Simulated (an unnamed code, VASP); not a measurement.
**PbSe (Clausthalite) in two plane-wave programs**

Aim: how closely do two programs agree when they are given the same cell, functional and k mesh? The cell is taken from a series of VASP runs on this material, whose earlier steps may have relaxed, scaled or displaced it; both programs get it as it stands.

Main program and level: unnamed code; plane waves, with VASP 6.6.1 beside it; single point at r2SCAN and band structure at r2SCAN.

### Step 1. Starting point

Symmetry: Fm-3m, No. 225, cubic system. Conventional cell: a = 6.175 Å, b = 6.175 Å, c = 6.175 Å, α = 90.00°, β = 90.00°, γ = 90.00°. Nearest to Pb lie 6 Se at 3.09 Å. Se has 6 Pb at 3.09 Å nearest. Farther neighbours and most contacts between anions are not listed.

### Step 2. The unnamed code: single point, r2SCAN

The unnamed code runs on its default PAW (the set named soft_2) files.

A single point gives forces, pressure and levels at one fixed geometry, so differences don't come from the geometry; what else differs is listed under the comparison.

File input.yaml:

```yaml
crystal:
  lattice:
    - [0.0, 3.0873736665, 3.0873736665]
    - [3.0873736665, 0.0, 3.0873736665]
    - [3.0873736665, 3.0873736665, 0.0]
  atoms:
    - { symbol: Pb, position: [0.0, 0.0, 0.0] }
    - { symbol: Se, position: [0.5, 0.5, 0.5] }
hamiltonian:
  xc: r2scan
  pseudopotentials: { kind: paw }
kpoints:
  mp_grid: { grid: [6, 6, 6] }
scf:
  occupations: { method: gaussian, width: 0.05 }
  n_extra_bands: 4
output:
  forces: true
  stress: true
  eigenvalues: true
```

Started as:

```bash
$ dft run input.yaml --threads 2 --pin off --max-ram 4608MiB --backend cpu --events-out ev --progress --plain --runs-dir out
```

Numbers of over 12 decimals in the logs are rounded to 6 here.

What it wrote:

```text
scf.n_extra_bands = 4 over 15 filled bands (N_el = 30.0): the run solves 19 bands
Engine: dft, aarch64-unknown-linux-gnu
Pseudopotentials: kind: paw
Pseudopotential: Pb, paw, valence charge 14, recommended cutoff 500 eV (meta_gga), Pb.paw
Pseudopotential: Se, paw, valence charge 16, recommended cutoff 500 eV (meta_gga), Se.paw
Functional definition: r2SCAN
  parameter k0 = 0.174
  parameter k1 = 0.065
  parameter a1 = 4.9479
  exchange = r2scan_x(k0 = k0, k1 = k1, a1 = a1)
  correlation = r2scan_c
Crystal: 2 atoms, lattice volume = 58.857 Å³
Basis set: ecut = 500 eV, 1459 PW (Γ), exchange–correlation on 128×128×128 points (64 copies of the dense FFT grid, shifted against one another)
Bands: 19, of which v1, the nominal top of the filled ones, is band 15 counted from 1 (14 counted from 0)
Symmetry: 48 space group operations
Space group: Fm-3m (ITA 225), of the structure as read, at distance tolerance 3.9e-5 Å
k-points: 16 of 216
Non-local potential: Pb, projectors of the file, l = 0: 2, l = 1: 2, l = 2: 2, l = 3: 2
Non-local potential: Se, projectors of the file, l = 0: 2, l = 1: 2, l = 2: 3, l = 3: 1
PAW form: soft (Blöchl's): semilocal exchange-correlation on the pseudo side does not see the compensation charge
PAW frozen core: Pb, regenerated for the run's functional (the file was generated under x = pbe(κ = 0.804, μ = 0.219515), c = pbe(β = 0.066725))
PAW frozen core: Se, regenerated for the run's functional (the file was generated under x = pbe(κ = 0.804, μ = 0.219515), c = pbe(β = 0.066725))
PAW one-centre angular grid: Pb, 590 points (default); XC on 160 Gauss nodes
PAW one-centre angular grid: Se, 590 points (default); XC on 160 Gauss nodes
Initial density: superposition of atomic densities (neutral atoms: chi_scale 0, normalization atom), corrected by the library's trained network
Initial wavefunctions: pseudopotential atomic-orbital guess
Functional: x = r2scan, c = r2scan; τ floored in thin density (d = 2e-4 eV/Å³)
SCF iter   1: F=—  HF=-17400.337000 eV  |F-HF|=—  |Δ(HF+E_count)|=         —  Δρ=6.14e-3  dr2=2.57e-2  dr2_τ=3.65e-3  ethr=1.77e-3  ⟨swp⟩=6.0  Hψ=1510  notcnv=0
preconditioner: auto → none  [insulator: Δε(μ)=0.688 eV  Ē_g=16.052 eV  σ=0.050 eV  W_gap=1.00  n_scr=14 (ndim 8)  ℏωp=21.6 eV  f_vac=0.023  D(μ)=0.00/eV (n_scr^D=0)  ε∞_Penn≈2.8]
SCF iter   2: F=—  HF=-17400.334826 eV  |F-HF|=—  |Δ(HF+E_count)|=   2.17e-3  Δρ=1.74e-3  dr2=1.23e-3  dr2_τ=3.10e-4  ethr=8.56e-5  ⟨swp⟩=2.0  Hψ=656  notcnv=0
SCF iter   3: F=—  HF=-17400.334917 eV  |F-HF|=—  |Δ(HF+E_count)|=   9.10e-5  Δρ=6.97e-4  dr2=3.18e-4  dr2_τ=1.12e-5  ethr=4.12e-6  ⟨swp⟩=2.0  Hψ=541  notcnv=0
SCF iter   4: F=—  HF=-17400.334938 eV  |F-HF|=—  |Δ(HF+E_count)|=   2.16e-5  Δρ=2.69e-4  dr2=2.59e-5  dr2_τ=1.71e-6  ethr=1.06e-6  ⟨swp⟩=2.0  Hψ=378  notcnv=0
SCF iter   5: F=—  HF=-17400.334948 eV  |F-HF|=—  |Δ(HF+E_count)|=   9.48e-6  Δρ=4.58e-5  dr2=5.78e-7  dr2_τ=1.67e-8  ethr=8.63e-8  ⟨swp⟩=2.8  Hψ=455  notcnv=0
SCF iter   6: F=-17400.334948 eV  HF=-17400.334948 eV  |F-HF|=3.33e-8  |Δ(HF+E_count)|=   2.43e-7  Δρ=1.47e-5  dr2=5.97e-8  dr2_τ=2.18e-9  ethr=3.33e-10  ⟨swp⟩=6.4  Hψ=1483  notcnv=0
SCF 1 converged in 6 iterations: F = -17400.334948 eV  dr2 = 5.97e-8
  greatest PAW one-centre occupation: 1.000 electrons in one spin orbital (limit 2), on the Se atom at site 1 (counted from 0), in its partial waves of l = 2
SCF converged after 6 iterations
Free energy (F): -17400.334948 eV
Harris-Foulkes:  -17400.334948 eV  (|F-HF|=3.33e-8)
Internal energy: -17400.334948 eV  (E = F + TS)
E sigma→0 (E₀):  -17400.334948 eV
Fermi energy:    8.770349 eV
--- Per-component energies (eV) ---
  E_band       = -456.467521
  E_kinetic    = 405.185306
  E_local      = -3572.771625  (includes V_loc(G=0)·N_el)
  E_nonlocal   = -244.731096
  E_hartree    = 1661.809532
  E_xc         = -307.259859
  E_vxc        = -251.394659  (∫ρ·V_xc dr)
  E_paw        = -12356.129207  (= ΣΔE_a)
  E_vpaw       = -132.037729  (= ΣTr[D̂ρ^β])
  E_aug_tail   = -0.000187  (compensation charges beyond the density's cutoff)
  E_vtau       = 15.666462  (kinetic-family band-sum trace: ∫τ·v_τ [+ j·A + Jᵃ·Aᵃ] dr)
  E_ewald      = -2985.638545
  E_core_change = -0.799268  (= ΣΔE_core)
  E_smearing   = -0.000000  (= −TS)
  E_closure    = -0.000000  (closes the sum)
  Σ components = -17400.334948   (vs F -17400.334948, Δ=0.00e0)
--- Forces (eV/Å), atoms counted from 1 ---
  atom   1  Pb    -0.00000000     0.00000000     0.00000000
  atom   2  Se     0.00000000    -0.00000000    -0.00000000
  max |Σ_I F_I| component: 2.51e-29 eV/Å
--- Stress (GPa, compression-positive) ---
        0.052017      -0.000000      -0.000000
       -0.000000       0.052017      -0.000000
       -0.000000      -0.000000       0.052017
  P = ⅓ Tr σ = 0.0520 GPa (0.520 kbar)
--- Band table (eV; the first three rows and the last of 16) ---
  k-point 0: bands = [... 11 lower, 2.0751, 6.5448, 6.5448, 6.5448, 13.4345, 13.4345, 13.4345, 15.4694]
  k-point 1: bands = [... 11 lower, 1.4010, 6.6186, 6.6186, 7.0251, 11.8795, 12.3915, 12.3915, 15.2397]
  k-point 2: bands = [... 11 lower, 0.1795, 6.8129, 6.8129, 7.8324, 10.0736, 11.0081, 11.0081, 16.0075]
  k-point 15: bands = [... 11 lower, 0.4699, 3.8724, 4.7055, 6.8201, 11.6779, 13.2020, 14.2620, 15.3609]
```

The job ended after 3.4 s (2 threads of Arm Neoverse N1, shared host; peak memory 0.45 GiB; 6.2 s of CPU time).

Reading the cycles: dr2 is the Hartree energy of the density residual (eV), the measure of convergence; HF is the Harris–Foulkes estimate of the energy, which meets the free energy F at convergence.

The run ends at a pressure of 0.05 GPa.

### Step 3. VASP: single point, r2SCAN

The same cell, functional, mesh and smearing now go to VASP, with its own data sets and cutoff.

Lines of VASP's logs that name or quote its potential files are left out.

File INCAR:

```
SYSTEM = PbSe
PREC = Accurate
ENCUT = 400
EDIFF = 1E-06
NELM = 100
ISMEAR = 0
SIGMA = 0.05
LREAL = .FALSE.
ALGO = Normal
METAGGA = R2SCAN
LASPH = .TRUE.
NBANDS = 16
LORBIT = 11
LWAVE = .FALSE.
LCHARG = .TRUE.
ISIF = 2
LELF = .TRUE.
LVHAR = .TRUE.
```

File POSCAR:

```
PbSe
1.0
    0.0000000000      3.0873736665      3.0873736665
    3.0873736665      0.0000000000      3.0873736665
    3.0873736665      3.0873736665      0.0000000000
Pb Se
1 1
Direct
    0.0000000000      0.0000000000      0.0000000000
    0.5000000000      0.5000000000      0.5000000000
```

File KPOINTS:

```
Automatic mesh
0
Gamma
6 6 6
0 0 0
```

Potentials, in the order of the species: Pb_d and Se (PBE family, release 64).

Started as:

```bash
$ mpirun -np 2 vasp_std
```

What it wrote:

```text
[banner, memory and clock lines left out]
running    2 mpi-ranks, on    1 nodes
 distrk:  each k-point on    2 cores,    1 groups
 distr:  one band on    1 cores,    2 groups

 POSCAR found type information on POSCAR PbSe
 POSCAR found :  2 types and       2 ions
|                                                                             |
|               ----> ADVICE to this user running VASP <----                  |
|                                                                             |
|     You enforced a specific xc type in the INCAR file but a different       |
|     [... a line on the potential file left out ...]
|     I HOPE YOU KNOW WHAT YOU ARE DOING!                                     |
|                                                                             |

 LDA part: xc-table for (None), standard interpolation
 POSCAR, INCAR and KPOINTS ok, starting setup
 FFT: planning ... GRIDC
 FFT: planning ... GRID_SOFT
 FFT: planning ... GRID
 WAVECAR not read
 entering main loop
       N       E                     dE             d eps       ncg     rms          rms(c)
DAV:   1     0.838201545132E+02    0.83820E+02   -0.86002E+03   512   0.106E+03
DAV:   2    -0.661116495102E+02   -0.14993E+03   -0.14587E+03   560   0.307E+02
DAV:   3    -0.764917034382E+02   -0.10380E+02   -0.10296E+02   664   0.858E+01
DAV:   4    -0.766864071256E+02   -0.19470E+00   -0.19467E+00   632   0.143E+01
DAV:   5    -0.766935512947E+02   -0.71442E-02   -0.71441E-02   728   0.239E+00    0.295E+00
DAV:   6    -0.719388549210E+02    0.47547E+01   -0.19973E+00   592   0.248E+01    0.218E+00
DAV:   7    -0.719239579399E+02    0.14897E-01   -0.23690E-01   648   0.412E+00    0.112E+00
DAV:   8    -0.719354008571E+02   -0.11443E-01   -0.15366E-02   664   0.154E+00    0.527E-01
DAV:   9    -0.719396703559E+02   -0.42695E-02   -0.78442E-03   624   0.105E+00    0.176E-01
DAV:  10    -0.719395027288E+02    0.16763E-03   -0.37611E-04   664   0.291E-01    0.737E-02
DAV:  11    -0.719395930289E+02   -0.90300E-04   -0.45191E-04   688   0.278E-01    0.470E-02
DAV:  12    -0.719395608914E+02    0.32137E-04   -0.93914E-05   664   0.146E-01    0.687E-03
DAV:  13    -0.719395610350E+02   -0.14359E-06   -0.82455E-06   728   0.358E-02
   1 F= -.71939561E+02 E0= -.71939561E+02  d E =-.927736E-11
```

Parts of OUTCAR (step 3):

```text
ion  position               nearest neighbor table
   1  0.000  0.000  0.000-   2 3.09   2 3.09   2 3.09   2 3.09   2 3.09   2 3.09
   2  0.500  0.500  0.500-   1 3.09   1 3.09   1 3.09   1 3.09   1 3.09   1 3.09

  LATTYP: Found a face centered cubic cell.
 ALAT       =     6.1747473330

 Subroutine GETGRP returns: Found 48 space group operations
 (whereof 48 operations were pure point group operations)

The static configuration has the point symmetry O_h .

 Found     16 irreducible k-points:

   k-points           NKPTS =     16   k-points in BZ     NKDIM =     16   number of bands    NBANDS=     16

   dimension x,y,z NGX =    28 NGY =   28 NGZ =   28
   dimension x,y,z NGXF=    56 NGYF=   56 NGZF=   56

   ENCUT  =  400.0 eV  29.40 Ry    5.42 a.u.   7.12  7.12  7.12*2*pi/ulx,y,z

   NELECT =      20.0000    total number of electrons

 k-points in reciprocal lattice and weights: Automatic mesh
   0.00000000  0.00000000  0.00000000       0.005
   0.16666667  0.00000000  0.00000000       0.037
   0.33333333  0.00000000  0.00000000       0.037
   0.50000000  0.00000000  0.00000000       0.019
   0.16666667  0.16666667  0.00000000       0.028
   0.33333333  0.16666667  0.00000000       0.111
   0.50000000  0.16666667  0.00000000       0.111
  -0.33333333  0.16666667  0.00000000       0.111
  -0.16666667  0.16666667  0.00000000       0.056
[...]
-0.33333333  0.33333333  0.16666667       0.111
  -0.33333333  0.50000000  0.16666667       0.056

 average (electrostatic) potential at core
       1 -98.8003       2 -57.4813

 E-fermi :   4.7832

 k-point     1 :       0.0000    0.0000    0.0000
  band No.  band energies     occupation
    ...
      6      -9.3303      2.00000
      7      -1.8051      2.00000
      8       2.6880      2.00000
      9       2.6880      2.00000
     10       2.6880      2.00000
     11       9.5730      0.00000
     12       9.5730      0.00000
     13       9.5730      0.00000
     14      11.6081      0.00000
     15      11.6081      0.00000
    ...

 k-point     2 :       0.1667    0.0000    0.0000
  band No.  band energies     occupation
    ...
      6      -9.1257      2.00000
      7      -2.4759      2.00000
      8       2.7617      2.00000
      9       2.7617      2.00000
     10       3.1644      2.00000
     11       8.0172      0.00000
     12       8.5299      0.00000
     13       8.5300      0.00000
     14      11.3828      0.00000
     15      12.1914      0.00000
    ...

 k-point     3 :       0.3333    0.0000    0.0000
  band No.  band energies     occupation
    ...
      6      -8.6229      2.00000
      7      -3.6940      2.00000
      8       2.9557      2.00000
      9       2.9557      2.00000
     10       3.9672      2.00000
     11       6.2105      0.00000
     12       7.1468      0.00000
     13       7.1468      0.00000
     14      12.1509      0.00000
     15      13.6733      0.00000
    ...

  Total        0.0025549      0.0025549      0.0025549      0.0000000      0.0000000     -0.0000000
  in kB        0.0695477      0.0695477      0.0695477      0.0000000      0.0000000     -0.0000000
  external PRESSURE =       0.0695477 kB  Pullay stress =       0.0000000 kB

  energy-cutoff  :      400.00
  volume of cell :       58.86
      direct lattice vectors                 reciprocal lattice vectors
     0.000000000  3.087373667  3.087373667    -0.161949946  0.161949946  0.161949946
     3.087373667  0.000000000  3.087373667     0.161949946 -0.161949946  0.161949946
     3.087373667  3.087373667  0.000000000     0.161949946  0.161949946 -0.161949946

 POSITION                                       TOTAL-FORCE (eV/Angst)
 -----------------------------------------------------------------------------------
      0.00000      0.00000      0.00000         0.000000      0.000000     -0.000000
      3.08737      3.08737      3.08737         0.000000      0.000000      0.000000
 -----------------------------------------------------------------------------------
    total drift:                               -0.000000      0.000000      0.000000

  FREE ENERGIE OF THE ION-ELECTRON SYSTEM (eV)
  ---------------------------------------------------
  free  energy   TOTEN  =       -71.9395610350 eV

  energy  without entropy=      -71.9395610350  energy(sigma->0) =      -71.93956103

 total charge
# of ion       s       p       d       tot
------------------------------------------
    1        1.476   0.502   9.833  11.810
    2        1.460   2.386   0.016   3.862
--------------------------------------------------
tot          2.937   2.887   9.848  15.672

[... 3 further parts left out ...]
```

The run ends at a pressure of 0.01 GPa.

### Step 4. Side by side

Known differences besides the potentials themselves: VASP keeps PBE cores, the unnamed code makes them for the functional; the data sets hold 30 valence electrons in the unnamed code (default PAW (the set named soft_2) files) and 20 in VASP; the cutoff is 500 eV in the unnamed code and 400 eV in VASP. Total energies have different zeros and are not compared.

Compared:

```
              quantity  unnamed  VASP  difference
        pressure (GPa)    0.05   0.01       +0.05
gap on the k mesh (eV)   0.661  0.667      -0.006
```

A gap on the mesh is an upper bound, since the band edges may lie between its points; neither run holds spin-orbit coupling, which can move the band edges of a compound of Pb.

### Step 5. The unnamed code: band structure, r2SCAN

The same path points are solved in both programs, so levels can be compared one by one.

The cell is taken from a series of VASP runs on this material, whose earlier steps may have relaxed, scaled or displaced it; both programs get it as it stands.

input.yaml, the sections that differ from step 2:

```yaml
kpoints:
  mp_grid: { grid: [6, 6, 6] }
  band_path:
    path:
      - [0.0, 0.0, 0.0]
      - [0.16667, 0.0, 0.16667]
      - [0.33333, 0.0, 0.33333]
      - [0.5, 0.0, 0.5]
      - [0.5, 0.08333, 0.58333]
      - [0.5, 0.18333, 0.68333]
      - [0.5, 0.25, 0.75]
      - [0.45, 0.3, 0.75]
      - [0.40833, 0.34167, 0.75]
      - [0.35, 0.35, 0.7]
      - [0.225, 0.225, 0.45]
      - [0.075, 0.075, 0.15]
      - [0.03333, 0.03333, 0.03333]
      - [0.23333, 0.23333, 0.23333]
      - [0.4, 0.4, 0.4]
      - [0.5, 0.5, 0.5]
      - [0.51667, 0.46667, 0.51667]
      - [0.55833, 0.38333, 0.55833]
      - [0.60833, 0.28333, 0.60833]
      - [0.60833, 0.25, 0.64167]
      - [0.55833, 0.25, 0.69167]
      - [0.51667, 0.25, 0.73333]
      - [0.5, 0.3, 0.7]
      - [0.5, 0.38333, 0.61667]
      - [0.5, 0.48333, 0.51667]
      - [0.475, 0.475, 0.55]
      - [0.425, 0.425, 0.65]
      - [0.38333, 0.38333, 0.73333]
      - [0.59167, 0.18333, 0.59167]
      - [0.55, 0.1, 0.55]
      - [0.5, 0.0, 0.5]
    npoints: 1
scf:
  occupations: { method: gaussian, width: 0.05 }
  n_extra_bands: 7
# crystal, hamiltonian, output: as in step 2
```

Started as:

```bash
$ dft run input.yaml --threads 2 --pin off --max-ram 4608MiB --backend cpu --events-out ev --progress --plain --runs-dir out
```

What it wrote:

```text
[...]
Crystal: 2 atoms, lattice volume = 58.857 Å³
Basis set: ecut = 500 eV, 1459 PW (Γ), exchange–correlation on 128×128×128 points (64 copies of the dense FFT grid, shifted against one another)
Bands: 22, of which v1, the nominal top of the filled ones, is band 15 counted from 1 (14 counted from 0)
Symmetry: 48 space group operations
[...]
k-points: 16 of 216
[...]
k-point 0: bands = [... 11 lower, 2.0751, 6.5448, 6.5448, 6.5448, 13.4345, 13.4345, 13.4345, 15.4694, ... 3 higher]
  k-point 1: bands = [... 11 lower, 1.4010, 6.6186, 6.6186, 7.0251, 11.8795, 12.3915, 12.3915, 15.2397, ... 3 higher]
  k-point 2: bands = [... 11 lower, 0.1795, 6.8129, 6.8129, 7.8324, 10.0736, 11.0081, 11.0081, 16.0075, ... 3 higher]
  k-point 15: bands = [... 11 lower, 0.4699, 3.8724, 4.7055, 6.8201, 11.6779, 13.2020, 14.2620, 15.3609, ... 3 higher]
[key lines of the parts left out:]
SCF converged after 6 iterations
Free energy (F): -17400.334948 eV
Fermi energy:    8.770350 eV
P = ⅓ Tr σ = 0.0520 GPa (0.520 kbar)
```

Elapsed: 5.4 s, on 2 threads; peak memory 0.45 GiB; 10 s of CPU time.

[end of part 1 of 2]

[Lines on the potential files, build, host, timing and source positions are cut from VASP's logs without a mark.]

[Logs are printed without paths, hosts, clocks, repeated set-up lines and the standing remarks that a program may print on its own settings, such as how far it seeks lower states.]

[Hosts, paths, dates, database ids (printed as entryN), source tags and the programs' standing remarks are cut or masked in the printed files.]
